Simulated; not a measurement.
## TiAu3 under changes of volume

One of the cells (17.035 Å³/atom); the others are scaled copies at fixed shape and fractional positions:

```
CELL_PARAMETERS angstrom
-2.10132 2.10132 3.85788
2.10132 -2.10132 3.85788
2.10132 2.10132 -3.85788
ATOMIC_POSITIONS crystal
Au 0.50000 0.50000 0.00000
Au 0.25000 0.75000 0.50000
Au 0.75000 0.25000 0.50000
Ti 0.00000 0.00000 0.00000
```

The cell comes from a database or a generator and needn't be the stable form of this composition.

```yaml
Program: an electronic-structure code
Functional: PBE
Potentials_or_basis: built-in PAW
Cutoff: "420 eV (not typed: the program's choice for these potentials)"
k_mesh: 9 × 9 × 9
Occupations: fermi-dirac, width 0.05 eV
Spin: no spin polarisation
```

| volume (Å³/atom) | energy over the lowest point (meV/atom) | pressure (GPa) |
| --- | --- | --- |
| 16.013 | ? | ? |
| 16.353 | 30.47 | 10.4 |
| 16.694 | 12.69 | 6.4 |
| 17.035 | 2.85 | 2.9 |
| 17.375 | 0.00 | -0.2 |
| 17.716 | 3.33 | -2.9 |
| 18.057 | 12.10 | -5.3 |

**Question.** What does the run at 16.013 Å³/atom give?

**Answer.** Energy over the lowest point 57.21 meV/atom; pressure 14.9 GPa.

Worked out: A Birch-Murnaghan fit of order 3 (a polynomial in V^(-2/3)) to the other rows has its minimum at 17.36 Å³/atom with B0 = V·E''(V) = 149 GPa and B' = 5.4 at fixed shape and positions, which overstates the stiffness. It gives 57.15 meV/atom at 16.013 Å³/atom, against the run's 57.21, and -dE/dV = 14.9 GPa, against 14.9.

Energies are extrapolated to zero smearing.

Time and hardware: 7 timed runs behind this (PBE single point; inputs of 4 atoms) needed 4.4 to 7.8 s of wall time each (median 5 s), on 2 threads of Arm Neoverse V1. Launch command: `dft run input.yaml --threads 2 --pin off --max-ram 5120MiB --backend cpu --events-out ev --progress --plain --runs-dir out`. The hosts were shared with other jobs. The program was a development build.
